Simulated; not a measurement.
# GaP (F-43m), frozen normal mode

Computed with DFT LDA, scalar-relativistic, plane waves, PAW. Cutoff 420 eV, Γ-centred 8×8×6 k-points, Gaussian smearing of 0.05 eV. No spin polarisation. Energies are free energies at this smearing, counted from the undisturbed cell; pressure is positive in compression.

The starting cell (as given, not relaxed at this level; it stands at -2.7 GPa):

```yaml
crystal:
  lattice:
    - [0.00000, -2.72525, -2.72525]
    - [0.00000, 2.72525, -2.72525]
    - [5.45050, 0.00000, 0.00000]
  atoms:
    - { symbol: Ga, position: [0.50000, 0.50000, 0.50000] }
    - { symbol: Ga, position: [0.00000, 0.00000, 0.00000] }
    - { symbol: P, position: [0.00000, 0.50000, 0.25000] }
    - { symbol: P, position: [0.50000, 0.00000, 0.75000] }
```

A zone-centre mode of this cell is frozen in: each atom moves by x times its row below, so x is the largest displacement.
```
atom ux uy uz
 Ga1  -0.256  -0.256  -0.256
 Ga2  -0.256  -0.256  -0.256
  P3   0.577   0.577   0.577
  P4   0.577   0.577   0.577
```

```
  x (Å)  ΔE (meV/cell) force along the mode (eV/Å) pressure (GPa) gap on the mesh (eV)
-0.2000              ?                         4.49            -0.9                     ?
-0.1500          348.0                         3.98            -1.6                  0.53
-0.1000          169.7                         3.09            -2.2                  0.79
-0.0500           46.4                            ?            -2.6                     ?
 0.0000            0.0                         0.00            -2.7                  1.44
 0.0500           54.9                        -2.28            -2.5                  1.29
 0.1000          238.0                        -5.14            -1.9                  1.06
 0.1500          580.5                        -8.68            -0.6                  0.79
 0.1750          822.7                            ?             0.4                     ?
 0.2000         1119.3                       -13.02             1.5                  0.52
```

(1) Give the withheld values.

Results:

(1) ΔE (meV/cell) at x (Å) = -0.2000: 561.3; gap on the mesh (eV) at x (Å) = -0.2000: 0.35; force along the mode (eV/Å) at x (Å) = -0.0500: 1.77; gap on the mesh (eV) at x (Å) = -0.0500: 1.12; force along the mode (eV/Å) at x (Å) = 0.1750: -10.74; gap on the mesh (eV) at x (Å) = 0.1750: 0.65.

Cost: 10 runs of about 1.6 core-minutes in all, on Intel Xeon 6975P-C (Granite Rapids) (shared hosts).